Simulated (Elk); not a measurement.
Doping CdAu through the nuclear charge of Au

In a virtual crystal each site holds one averaged atom with a fractional nuclear charge, a model of a random alloy or of doping without local disorder.

The cell is held:

```
cell (Å)
  3.3200 0.0000 0.0000
  0.0000 3.3200 0.0000
  0.0000 0.0000 3.3200
atom  nuclear charge  fractional position
  1  48.00  0.5000 0.5000 0.5000
  2  79.00  0.0000 0.0000 0.0000
```

The cell is entry 1510074 of the Crystallography Open Database, unrelaxed.

All numbers are LDA results (scalar-relativistic) from Elk 11.2.3 (with local patches), with a Γ-centred 10×10×10 k mesh, Fermi–Dirac smearing of 0.054 eV, R·Kmax = 7.5, lmax = 8, sphere radii Cd 2.48, Au 2.67 bohr, no spin polarisation. Methods: all-electron APW+lo with Dirac cores.

Spin–orbit coupling is left out of the bands (the Dirac cores keep it), which matters for the heavy atoms. Elk's basis wasn't converged run by run.

Atom 2 changes charge, and the electrons follow. A fractional atom takes the basis of the next heavier element. The Cd 4s level counts as depth below the Fermi level (valence top where gapped). N(EF) comes from the interpolated density of states, gaps from the mesh and a band path.

```
                              charges  gap (eV)  N(EF), interpolated DOS (states/eV/atom)  sphere electrons − Z, atom 2  interstitial electrons  Cd 4s (eV)
                        78.80 (Pt–Au)      0.00                                         ?                        -1.052                   2.623      102.38
                           79.00 (Au)      0.00                                      0.26                        -1.055                   2.620      102.54
                        79.15 (Au–Hg)      0.00                                      0.24                        -1.061                   2.620      102.75
                        79.20 (Au–Hg)      0.00                                      0.24                        -1.062                   2.619      102.82
                        79.40 (Au–Hg)      0.00                                      0.24                        -1.075                       ?      102.85
host + 0.40 e on a uniform background      0.00                                      0.24                        -0.906                   2.773      103.26
```

Q: Fill in "interstitial electrons" for the row "79.40 (Au–Hg)".

A: 2.622.

Q: Give the missing entry: row "78.80 (Pt–Au)", column "N(EF), interpolated DOS (states/eV/atom)".

A: 0.29.

Q: Test the rigid-band picture on the row 79.15 (Au–Hg).

A: It adds 0.15 electrons a cell. With a mean N(EF) of 0.50 states/eV a cell, rigid bands would move the Fermi level by +0.30 eV. The Cd 4s level deepens by +0.21 eV. The two needn't agree, since the added charge also shifts the potential at the watched atom.

Timing: 6 timed runs behind this (inputs of 2 atoms) took 29 to 34 s of wall time each (median 31 s), on one thread of Arm Neoverse V1. Launch command: `OMP_NUM_THREADS=1 elk`. The machines were shared, so the times are rough.
